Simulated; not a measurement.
LiHg: from λ and ω_log to T_c, calculated with an electronic-structure code

Space group Pm-3m (No. 221), 2 atoms in the cell of the first input below: a = 3.251 Å, b = 3.251 Å, c = 3.251 Å, α = 90.00°, β = 90.00°, γ = 90.00°.

The structure is a measured one, not always of the ambient phase, relaxed without spin–orbit coupling to zero pressure (pressure 0.0 GPa with this functional, without spin–orbit coupling). Functional: PBEsol.

Input:

```yaml
crystal:
  lattice:
    - [3.2512117653, 0.0, 0.0]
    - [0.0, 3.2512117653, 0.0]
    - [0.0, 0.0, 3.2512117653]
  atoms:
    - { symbol: Li, position: [0.0, 0.0, 0.0] }
    - { symbol: Hg, position: [0.5, 0.5, 0.5] }
basis:
  ecutwfc: 420
  ecutrho_ratio: 4
kpoints:
  mp_grid: { grid: [10, 10, 10] }
hamiltonian:
  xc: pbesol
scf:
  occupations: { method: methfessel_paxton, width: 0.2 }
output: {}
phonons:
  supercell: [2, 2, 2]
  qpath:
    path:
      - [[0.0, 0.0, 0.0], [0.0, 0.5, 0.0], [0.5, 0.5, 0.0], [0.0, 0.0, 0.0], [0.5, 0.5, 0.5], [0.0, 0.5, 0.0]]
      - [[0.5, 0.5, 0.5], [0.5, 0.5, 0.0]]
    npoints: 6
  electrical_resistivity: { mesh: [20, 20, 20], temperatures: [50, 100, 200, 300, 500] }
  superconductivity: { mesh: [20, 20, 20], eliashberg_equations: false }
```

```bash
dft run input.yaml --threads 8 --pin off --max-ram 15360MiB --backend cpu --events-out ev --progress --plain --runs-dir out
```

Time: 30 s on 8 threads of Intel(R) Xeon(R) Processor @ 2.70GHz, with other jobs on the host, peak memory 2 GiB.

On the finest mesh λ = 0.5375, ω_log = 8.233 meV, N(E_F) = 0.295 states per eV, spin and cell. λ by mesh: 20×20×20 0.537, 10×10×10 0.531, 5×5×5 0.641.

Q: What T_c does McMillan's formula in the Allen–Dynes form give for μ* = 0.10?

A: T_c = (ω_log/1.2) exp[−1.04(1+λ)/(λ − μ*(1+0.62λ))] = (95.54 K/1.2) × exp(−1.5990/0.4042) = 1.52 K. By mesh, finest first, the same formula gives 1.52, 1.45, 2.67 K.

| μ* | McMillan (K) | Allen–Dynes with strong-coupling factors (K) |
| --- | --- | --- |
| 0.08 | 1.95 | 2.01 |
| 0.10 | 1.52 | 1.57 |
| 0.12 | 1.15 | 1.18 |
| 0.13 | 0.99 | 1.01 |
| 0.14 | 0.83 | 0.85 |
| 0.16 | 0.57 | 0.59 |
| 0.20 | 0.22 | 0.22 |

Caveats: no spin-orbit coupling, which matters for these elements; small supercell, couplings not converged in it; with so small a supercell and a typed μ*, T_c can miss a measured one by a factor of two or more.
